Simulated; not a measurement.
Energy landscape near a IrPt structure

The calculation used an electronic-structure code, DFT PBE, scalar-relativistic, plane waves, PAW.

Cutoff 420 eV; k points 18×18×18 on the computed 2-atom cell (Γ-centred); Gaussian smearing, width 0.10 eV; no spin polarisation.

Reference cell:

```yaml
crystal:
  lattice:
    - [1.39242, 0.80392, 4.49970]
    - [-1.39242, 0.80392, 4.49970]
    - [0.00000, -1.60783, 4.49970]
  atoms:
    - { symbol: Ir, position: [0.00000, 0.00000, 0.00000] }
    - { symbol: Pt, position: [0.50000, 0.50000, 0.50000] }
```

Each variant moves atoms of this cell by the vectors given, if any (Å), and then applies a symmetric strain (tensor components, Cartesian axes). The reference cell isn't relaxed at this level. Energies are per atom at zero smearing, counted from the lowest variant. Pressure is positive in compression.

1. strain (xx yy zz yz xz xy, %) 1.42 1.42 -4.58 0.00 0.00 0.00
2. strain (xx yy zz yz xz xy, %) 2.85 2.85 8.85 0.00 0.00 0.00
3. strain (xx yy zz yz xz xy, %) -1.91 -1.91 7.09 0.00 0.00 0.00

| result | ΔE (meV/atom) | P (GPa) |
| --- | --- | --- |
| A | 227.3 | -28.42 |
| B | 36.6 | -6.75 |
| C | 0.0 | 6.27 |

Problem. Which variant gave which result?

Solution. A is 2, B is 3, C is 1. The pressure falls as the cell grows: from the smallest volume to the largest the variants are 1, 3, 2.

Spin–orbit coupling is left out, which can shift energies with elements as heavy as these.

Cost: 3 timed runs behind this (PBE single point; inputs of 2 atoms) took 15 to 16 s of wall time each, on one thread (processor not recorded). The program was a development build.
